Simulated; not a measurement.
The calculation used DFT PBE, scalar-relativistic, plane waves, PAW. All cells share a 420 eV cutoff and Γ-centred k meshes spaced at most about 0.3 Å⁻¹ (about 0.25 or finer for metals, 2π included). No spin polarisation.

Temperature and zero-point effects are left out.

Two relaxed structures of CsAs:

A.

```yaml
crystal:
  lattice:
    - [3.86321, 0.00000, 0.00000]
    - [0.00000, 3.86321, 0.00000]
    - [0.00000, 0.00000, 11.45577]
  atoms:
    - { symbol: Cs, position: [0.50000, 0.00000, 0.26135] }
    - { symbol: Cs, position: [0.00000, 0.50000, 0.73865] }
    - { symbol: As, position: [0.50000, 0.00000, 0.96676] }
    - { symbol: As, position: [0.00000, 0.50000, 0.03324] }
```

B.

```yaml
crystal:
  lattice:
    - [12.57570, 0.00000, 0.00000]
    - [-6.28785, 10.89088, 0.00000]
    - [0.00000, 0.00000, 10.61147]
  atoms:
    - { symbol: Cs, position: [0.36477, 0.00000, 0.31402] }
    - { symbol: Cs, position: [0.63523, 0.63523, 0.68598] }
    - { symbol: Cs, position: [0.00000, 0.36477, 0.31402] }
    - { symbol: Cs, position: [0.36477, 0.00000, 0.68598] }
    - { symbol: Cs, position: [0.63523, 0.63523, 0.31402] }
    - { symbol: Cs, position: [0.00000, 0.36477, 0.68598] }
    - { symbol: Cs, position: [0.69332, 0.00000, 0.26449] }
    - { symbol: Cs, position: [0.30667, 0.30667, 0.73552] }
    - { symbol: Cs, position: [0.00000, 0.69332, 0.26449] }
    - { symbol: Cs, position: [0.69332, 0.00000, 0.73552] }
    - { symbol: Cs, position: [0.30667, 0.30667, 0.26449] }
    - { symbol: Cs, position: [0.00000, 0.69332, 0.73552] }
    - { symbol: Cs, position: [0.00000, 0.00000, 0.18382] }
    - { symbol: Cs, position: [0.00000, 0.00000, 0.81618] }
    - { symbol: Cs, position: [0.33333, 0.66667, 0.18148] }
    - { symbol: Cs, position: [0.33333, 0.66667, 0.81852] }
    - { symbol: Cs, position: [0.66667, 0.33333, 0.18148] }
    - { symbol: Cs, position: [0.66667, 0.33333, 0.81852] }
    - { symbol: As, position: [0.11470, 0.34720, 0.00000] }
    - { symbol: As, position: [0.23251, 0.88530, 0.00000] }
    - { symbol: As, position: [0.65280, 0.76749, 0.00000] }
    - { symbol: As, position: [0.34720, 0.11470, 0.00000] }
    - { symbol: As, position: [0.88530, 0.23251, 0.00000] }
    - { symbol: As, position: [0.76749, 0.65280, 0.00000] }
    - { symbol: As, position: [0.46211, 0.00000, 0.00000] }
    - { symbol: As, position: [0.53789, 0.53789, 0.00000] }
    - { symbol: As, position: [0.00000, 0.46211, 0.00000] }
    - { symbol: As, position: [0.11392, 0.00000, 0.50000] }
    - { symbol: As, position: [0.88607, 0.88607, 0.50000] }
    - { symbol: As, position: [0.00000, 0.11392, 0.50000] }
    - { symbol: As, position: [0.32567, 0.54864, 0.50000] }
    - { symbol: As, position: [0.22297, 0.67433, 0.50000] }
    - { symbol: As, position: [0.45136, 0.77703, 0.50000] }
    - { symbol: As, position: [0.54864, 0.32567, 0.50000] }
    - { symbol: As, position: [0.67433, 0.22297, 0.50000] }
    - { symbol: As, position: [0.77703, 0.45136, 0.50000] }
```

Question: Which would you expect to be lower, and how large is the difference?

Answer: B is lower, by 0.32 eV/atom. A has space group P4/nmm (No. 129), 42.7 Å³/atom and no gap on its mesh; B has space group P-62m (No. 189), 40.4 Å³/atom and a gap of 0.72 eV. Counting As atoms around Cs (those within 1.25 times the shortest such distance or 1.15 times the sum of covalent radii, 1.27 where that leaves under three; a plus sign parts nearer from farther groups; a slash parts the counts of unlike sites), A has Cs 1+4 and B has Cs 7/8/3+6. B holds As–As units of three or more atoms (shortest 2.48 Å); in A the shortest As–As distance is 2.84 Å, near bonding range too. The denser one is the lower, and pressure would at first widen the difference. Origin: A, invented; B, reached from a cell as deposited in COD.

Kohn–Sham gaps at this level usually fall short of measured ones. Cells relaxed within their symmetry can be saddle points.
